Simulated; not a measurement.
NaHg$_{2}$: energy from the work of forces and stress

```xyz
3
Lattice="5.0290 0.0000 0.0000 -2.5145 4.3552 0.0000 0.0000 0.0000 3.2304" Properties=species:S:1:pos:R:3 pbc="T T T"
Na    0.0000    0.0000    0.0000
Hg    0.0000    2.9035    1.6152
Hg    2.5145    1.4517    1.6152
```

Computed with an electronic-structure code, DFT PBE, scalar-relativistic, plane waves, PAW.

Cutoff 420 eV; k points 12×12×14 on the computed 3-atom cell (Γ-centred); Gaussian smearing, width 0.10 eV; no spin polarisation.

At the start the stress (GPa, compression positive, xx yy zz yz xz xy) is 3.23 3.23 1.81 0.00 0.00 0.00 and all forces are under 0.005 eV/Å. Each variant moves atoms by u and then strains the cell by ε, so an atom ends at (r + u)(1 + ε); shears are tensor components, each standing twice in ε. The starting volume is 70.75 Å³.

Variant 1: strain (xx yy zz yz xz xy, %) -3.42 -3.42 -1.92 0.00 0.00 0.00. There the stress is 8.84 8.84 4.88 0.00 0.00 0.00 GPa.

Variant 2: strain (xx yy zz yz xz xy, %) 3.54 3.54 -2.46 0.00 0.00 0.00. There the stress is 0.35 0.35 2.16 0.00 0.00 0.00 GPa.

Variant 3: strain (xx yy zz yz xz xy, %) -0.06 -0.06 -1.56 0.00 0.00 0.00. There the stress is 3.63 3.63 2.62 0.00 0.00 0.00 GPa.

Variant 4: strain (xx yy zz yz xz xy, %) -3.08 -3.08 5.92 0.00 0.00 0.00, moves (Å) Na1 (0.000, 0.000, -0.141); Hg2 (0.000, 0.000, 0.071); Hg3 (0.000, 0.000, 0.071). There the stress is 5.95 5.95 1.08 0.00 0.00 0.00 GPa and the forces (eV/Å) are Na1 (0.00, 0.00, 0.26); Hg2 (0.00, 0.00, -0.13); Hg3 (0.00, 0.00, -0.13).

Task: Estimate each change of free energy from forces and stresses by the trapezoid rule along the path (r + tu)(1 + tε), t from 0 to 1, and compare with the computed change.

Result: The derivative of the energy along the path is −F·u(1 + tε) for the atoms and −V σ(1 + tε)⁻¹ : ε for the cell, with F, σ and V taken at t (σ positive in compression; 1 eV/Å³ = 160.2 GPa). Averaging t = 0 and t = 1 gives, in meV per atom:
```tsv
variant	work on atoms	work on cell	sum	computed
1	0.0	67.3	67.3	64.8
2	0.0	-11.1	-11.1	-10.3
3	0.0	5.6	5.6	5.6
4	9.7	30.0	39.7	37.8
```

The rule is exact for a quadratic energy surface and overshoots a term ct³ by c/2, so the difference between the last two columns measures the net anharmonic part along the path (terms of opposite sign can cancel, and the finite basis adds a little): 1 to 8 % here.

Spin–orbit coupling is left out, which can shift energies with elements as heavy as these.

Cost: 5 timed runs behind this (PBE single point; inputs of 3 atoms) needed 10 to 22 s of wall time each (median 11 s), on one thread (processor not recorded). The program was a development build.
